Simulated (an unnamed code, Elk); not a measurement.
## LaZn: computed DOS

```cif
data_structure
_symmetry_space_group_name_H-M 'P 1'
_symmetry_Int_Tables_number 1
_cell_length_a 3.7562
_cell_length_b 3.7562
_cell_length_c 3.7562
_cell_angle_alpha 90.000
_cell_angle_beta 90.000
_cell_angle_gamma 90.000
_cell_volume 53.00
loop_
_atom_site_label
_atom_site_type_symbol
_atom_site_fract_x
_atom_site_fract_y
_atom_site_fract_z
_atom_site_occupancy
La1 La 0.00000 0.00000 0.00000 1
Zn1 Zn 0.50000 0.50000 0.50000 1
```

The runs use the primitive cell with vectors (3.756, 0.000, 0.000), (0.000, 3.756, 0.000), (0.000, 0.000, 3.756) Å, to which the k mesh refers.

The conventional cell has a = 3.756 Å, b = 3.756 Å, c = 3.756 Å, α = 90.00°, β = 90.00°, γ = 90.00°. Around La (atom 1) lie 8 Zn at 3.25 Å. Zn (atom 2) is surrounded by 8 La at 3.25 Å.

Structure from Materials Project entry mp-2615 (possibly hypothetical), not relaxed further.

No spin–orbit coupling, which matters for the heavy atoms here.

Computed with DFT, PBE, all-electron APW+lo, Dirac cores, scalar-relativistic bands in Elk 11.2.3 with local patches.

Sampling and basis: a Γ-centred 8×8×8 k mesh, Fermi–Dirac smearing of 0.0544 eV, R·Kmax = 8 on the mean sphere radius, lmax = 10, no spin polarisation; local orbitals for empty d or f shells were added to the species files; the unnamed code's LAPW agrees with Elk's plain run of this crystal in finding no gap (where the two part, Elk's levels and gaps are left out).

States per eV and cell, averaged over 0.6 eV, from -7.3 to 6.4 eV, with energies (bin centres) from the Fermi level; empty bins are left out. The partial columns, the largest 4 alone, are parts inside the muffin-tin spheres by angular momentum, or the part between the spheres (interstitial), summed over atoms of an element.

```csv
E (eV),total,La f,Zn d,interstitial,La d
-7.1,10.68,0.01,10.30,0.33,0.02
-6.5,6.61,0.00,6.39,0.19,0.01
-5.9,0.04,0.00,0.00,0.02,0.00
-5.3,0.18,0.00,0.00,0.10,0.00
-4.8,0.37,0.00,0.00,0.19,0.00
-4.2,1.34,0.01,0.02,0.65,0.09
-3.6,1.39,0.01,0.02,0.66,0.12
-3.0,0.13,0.00,0.00,0.06,0.02
-2.4,0.04,0.00,0.00,0.02,0.00
-1.9,0.40,0.00,0.00,0.24,0.07
-1.3,1.47,0.03,0.02,0.85,0.26
-0.7,1.98,0.07,0.03,1.10,0.40
-0.1,2.02,0.11,0.04,1.02,0.58
0.5,1.37,0.15,0.02,0.66,0.35
1.0,3.33,0.93,0.03,1.21,0.86
1.6,9.93,7.67,0.03,1.32,0.60
2.2,12.68,11.25,0.03,0.83,0.43
2.8,3.67,2.00,0.04,0.68,0.76
3.3,2.40,0.49,0.06,0.72,0.96
3.9,1.55,0.18,0.04,0.48,0.74
4.5,0.97,0.07,0.02,0.32,0.43
5.1,1.03,0.10,0.02,0.35,0.32
5.7,1.69,0.13,0.02,0.50,0.69
6.2,1.53,0.07,0.02,0.43,0.74
```

Which of the resolved shells contributes most within 0.3 eV of the Fermi level?

La d, with 29 % of all states there; Zn p follows with 9 %.

Where is the centre of the filled Zn d states between -15 eV and the top of the filled states?

-6.80 eV from the Fermi level.

Wall time with 2 atoms in the input: unnamed code, 13 s on one thread (processor not recorded). Time covers all that its run computed. Some hosts were shared, so the times are rough. The unnamed code was a development build.
